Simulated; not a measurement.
Stiffness of compounds in space group P6_3mc

The calculation used an electronic-structure code, DFT, PBEsol, all-electron LAPW, scalar-relativistic.

All compounds have space group P6_3mc with 4 atoms in the primitive cell. V0, B0 and B0′ come from third-order Birch–Murnaghan fits to pressures at five volumes, with shape and internal coordinates held; prototypes and MP cells needn't be known phases. No run is spin-polarised.

Spin–orbit coupling is left out, though it moves levels of the heavy atoms by tenths of an eV or more.

CdTe: Cd 2b (0.333 0.667 0.000), Te 2b (0.333 0.667 0.375); shape as in a = 4.63 Å, b = 4.63 Å, c = 7.60 Å, α = 90.00°, β = 90.00°, γ = 120.00°; MP-relaxed cell mp-12779; 8×8×4 mesh, smearing 0.01 eV; no spin
MgTe: Mg 2b (0.333 0.667 0.000), Te 2b (0.333 0.667 0.370); shape as in a = 4.54 Å, b = 4.54 Å, c = 7.39 Å, α = 90.00°, β = 90.00°, γ = 120.00°; COD 1538744, reported; 9×9×5 mesh, smearing 0.03 eV; no spin
AlN: Al 2b (0.333 0.667 0.000), N 2b (0.333 0.667 0.385); shape as in a = 3.11 Å, b = 3.11 Å, c = 4.98 Å, α = 90.00°, β = 90.00°, γ = 120.00°; COD 9008860, reported; 11×11×6 mesh, smearing 0.02 eV; no spin

Order the compounds by bulk modulus, lowest first.
A. AlN
B. MgTe
C. CdTe

B (36 GPa), C (41 GPa), A (201 GPa).

Timing: 27 timed runs behind this (inputs of 4 atoms) needed 33 s to 4.2 min of wall time each (median 45 s), on one thread of various AMD EPYC, Arm Neoverse and Intel Xeon processors. Launch command: `dft run input.yaml --threads 1 --pin off --max-ram 6144MiB --backend cpu --events-out ev --progress --plain --runs-dir out`. The hosts were shared, so the times are rough. The program was a development build.
